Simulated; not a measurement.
# Calculated electric field gradients for SnO

The cell is an entry of the Crystallography Open Database (COD), its atoms then relaxed with PBE in this cell.

```
Sn O
1.0
     2.50000   -2.86000    0.00000
     2.50000    2.86000    0.00000
     0.00000    0.00000   11.12000
Sn O
4 4
Cartesian
  0.0000 -0.0004 -0.1577
  0.0000 0.0004 5.4023
  2.5000 0.0018 3.0154
  2.5000 -0.0018 8.5754
  3.7495 -1.4295 4.2090
  1.2505 1.4295 9.7690
  1.2505 -1.4295 4.2090
  3.7495 1.4295 9.7690
```

Atom numbers follow the list; atoms alike are taken as one site, whose name carries the number of the first.

Level of theory: DFT, r2SCAN, plane waves and PAW, scalar-relativistic, 500 eV cutoff, Γ-centred 8×8×3 k-points, Fermi–Dirac smearing 0.02 eV.

V_zz is the principal component of the electric field gradient with the largest magnitude, η = (V_xx − V_yy)/V_zz and C_Q = eQV_zz/h.

17O: I = 5/2, Q = -25.58 mb. Q values from Pyykkö, Mol. Phys. 116, 1328 (2018).

(1) What field gradients does the calculation give at each kind of site?

Answers

(1) 

| site | atoms (order as listed) | first shell | V_zz (10²¹ V/m²) | η | C_Q (MHz) |
| --- | --- | --- | --- | --- | --- |
| Sn | 1, 2, 3, 4 | 4 O at 2.24 Å | -19.71 | 0.27 | – |
| O | 5, 6, 7, 8 | 4 Sn at 2.24 Å | -5.30 | 0.40 | 3.28 |

At Sn V_zz points towards the open side of its shell (within 1°).

Sn has no stable isotope with a ground-state quadrupole moment in the table, so no C_Q is given.

At this cell the r2SCAN pressure is -1.5 GPa (principal stresses up to 11 GPa in size), so it isn't the equilibrium cell of r2SCAN. The entry's cell may itself be off. The largest force is 0.5 eV/Å, so the atoms aren't at the calculated equilibrium and relaxing them would move these values. Without spin–orbit coupling (the program notes it for Sn) the gradients can shift by some per cent, and by up to a factor of two, as the program warns. With these PAW files V_zz is typically within 2 to 3 % of all-electron values, but misses above 10 % occur on Sn. The database positions were far from equilibrium, so the relaxed structure may not be the compound's real one.

Time and hardware: the run behind this (8 atoms in its input) took 44 s (wall time) on one thread of Intel Xeon 6975P-C (Granite Rapids), with a peak memory of 0.82 GiB. Launch command: `dft run input.yaml --threads 1 --pin off --max-ram 3072MiB --backend cpu --events-out ev --progress --plain --runs-dir out`. The host was shared, and the program was a development build.
